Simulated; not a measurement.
## Si under changes of volume

One of the cells (20.165 Å³/atom); the others are scaled copies at fixed shape and fractional positions:

```
Si
1.0
     0.00000    2.72185    2.72185
     2.72185    0.00000    2.72185
     2.72185    2.72185    0.00000
Si
2
Cartesian
  2.7219 2.7219 2.7219
  4.0828 4.0828 4.0828
```

- Program: an electronic-structure code
- Functional: BPBE
- Potentials or basis: built-in PAW
- Cutoff: 420 eV (not typed: the program's choice for these potentials)
- k mesh: 8 × 8 × 8
- Occupations: fermi-dirac, width 0.05 eV
- Spin: no spin polarisation

```tsv
volume (Å³/atom)	energy over the lowest point (meV/atom)	pressure (GPa)	gap on the mesh (eV)
18.955	35.62	8.1	0.53
19.358	18.46	5.6	0.56
19.761	7.18	3.4	0.60
20.165	1.20	1.4	0.63
20.568	0.00	-0.4	0.66
20.971	3.10	-2.0	0.69
21.375	?	?	?
```

Problem. What does the run at 21.375 Å³/atom give?

Solution. Energy over the lowest point 10.07 meV/atom; pressure -3.5 GPa; gap on the mesh 0.72 eV.

Worked out: A Birch-Murnaghan fit of order 3 (a polynomial in V^(-2/3)) to the other rows has its minimum at 20.47 Å³/atom with B0 = V·E''(V) = 89 GPa and B' = 4.3. It gives 10.09 meV/atom at 21.375 Å³/atom, against the run's 10.07, and -dE/dV = -3.5 GPa, against -3.5. A straight line through the other rows of the gap, of slope 1.6 eV per unit of ln V, extrapolates to 0.72 eV, against the run's 0.72.

Energies are extrapolated to zero smearing.

Caveats: the PAW data sets come from PBE, with cores solved anew for the run's functional, which leaves a small shift of forces and pressure.

A mesh can miss the band edges.

Run times: 7 timed runs behind this (BPBE single point; inputs of 2 atoms) took 0.23 to 0.28 s of wall time each (median 0.24 s), on 2 threads of AMD EPYC 9B45 (Zen 5). Launch command: `dft run input.yaml --threads 2 --pin off --max-ram 5120MiB --backend cpu --events-out ev --progress --plain --runs-dir out`. The hosts were shared, and the program was a development build.
